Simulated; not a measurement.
**SnGe3: the effect of exact exchange**

Crystal: SnGe3.

```
CELL_PARAMETERS angstrom
-2.18200 2.18200 4.44966
2.18200 -2.18200 4.44966
2.18200 2.18200 -4.44966
ATOMIC_POSITIONS crystal
Sn 0.00000 0.00000 0.00000
Ge 0.50000 0.50000 0.00000
Ge 0.25000 0.75000 0.50000
Ge 0.75000 0.25000 0.50000
```

The cell comes from a database or a generator and needn't be the stable form of this composition.

Alike in all runs:

* Program: an electronic-structure code
* Task: single point
* Functional: HSE06 form with a typed share of exact exchange
* Potentials or basis: built-in PAW
* Cutoff: 420 eV (not typed: the program's choice for these potentials)
* k mesh: 5 × 5 × 5
* Occupations: fermi-dirac, width 0.05 eV
* Spin: no spin polarisation

Q: One run gave: pressure -2.4 GPa. Which exact exchange did it use?
A. 0.3
B. 0.25
C. 0.5
D. 0.4

A: C.

```csv
exact exchange,pressure (GPa)
0.25,-0.7
0.3,-1.1
0.4,-1.8
0.5,-2.4
```

Caveats: all runs use coarse meshes; the PAW data sets come from PBE, with cores solved anew for the run's functional, which leaves a small shift of forces and pressure; the thresholds are loose for stress.

Time and hardware: 4 timed runs behind this (inputs of 4 atoms) took 76 s to 1.7 min of wall time each, on 2 threads of Intel Xeon at 2.7 GHz. Launch command: `dft run input.yaml --threads 2 --pin off --max-ram 5632MiB --backend cpu --events-out ev --progress --plain --runs-dir out`. The hosts were shared, and the program was a development build.
